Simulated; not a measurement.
This input for GdSF was spoiled on purpose:

```yaml
crystal:
  lattice:
    - [3.8494761605, 0.0, 0.0]
    - [0.0, 3.8494761605, 0.0]
    - [0.0, 0.0, 6.9163644505]
  atoms:
    - { symbol: Gd, position: [0.5, 0.0, 0.230276909], spin: 7.0 }
    - { symbol: Gd, position: [0.0, 0.5, 0.769723091], spin: 7.0 }
    - { symbol: S, position: [0.5, 0.0, 0.6444233387] }
    - { symbol: S, position: [0.0, 0.5, 0.3555766613] }
    - { symbol: F, position: [0.0, 0.0, 0.0] }
    - { symbol: F, position: [0.5, 0.5, 0.0] }
basis:
  ecutwfc: 420
  ecutrho_ratio: 4
kpoints:
  mp_grid: { grid: [8, 8, 4] }
hamiltonian:
  xc: pbe
  hubbard: { sites: [{ species: Gd, l: g, u_eff: 30.0 }] }
scf:
  occupations: { method: gaussian, width: 0.05 }
  max_iter: 50
output:
  forces: true
  stress: true
magnetization:
  spin_polarized: true
```

Launched as:
```sh
dft run input.yaml --threads 4 --pin off --max-ram 8192MiB --backend cpu --events-out ev --progress --plain --runs-dir out
```

Q: What is wrong with it?

A: A U on a shell that isn't there. Against the sound input: hamiltonian.hubbard: {"sites": [{"species": "Gd", "l": "g", "u_eff": 30.0}]} (the cap on iterations is only a precaution).

What the program printed:

```
Error: YAML parse error: error: line 20 column 12: hamiltonian.hubbard: unknown variant `g`, expected one of `s`, `p`, `d`, `f`
  --> <input>:20:12
   |
```

The input was refused before any iteration. It ran for 0.02 s on 4 threads of Arm Neoverse V2, on a shared host, peak memory 0.022 GiB. The run before the change (PBE, 420 eV, 8×8×4 mesh) gave:

| run | P (GPa) | gap on the mesh (eV) | cell moment (μB) | largest force component (eV/Å) |
| --- | --- | --- | --- | --- |
| sound | 0.0 | 1.10 | 14.00 | 0.000 |

The two runs also differ in their start: the sound one had the moments 7.54, 7.54, 0.00, 0.00, 0.00, 0.00 μB typed, and went on from the state of an earlier run.

The chain of runs began from a cell as deposited in COD, expanded in volume.

Of that run: Semilocal functionals without a U place occupied f levels too high and empty ones too low, so gaps that touch them come out too small. The run wasn't fully tested for a lower electronic state.
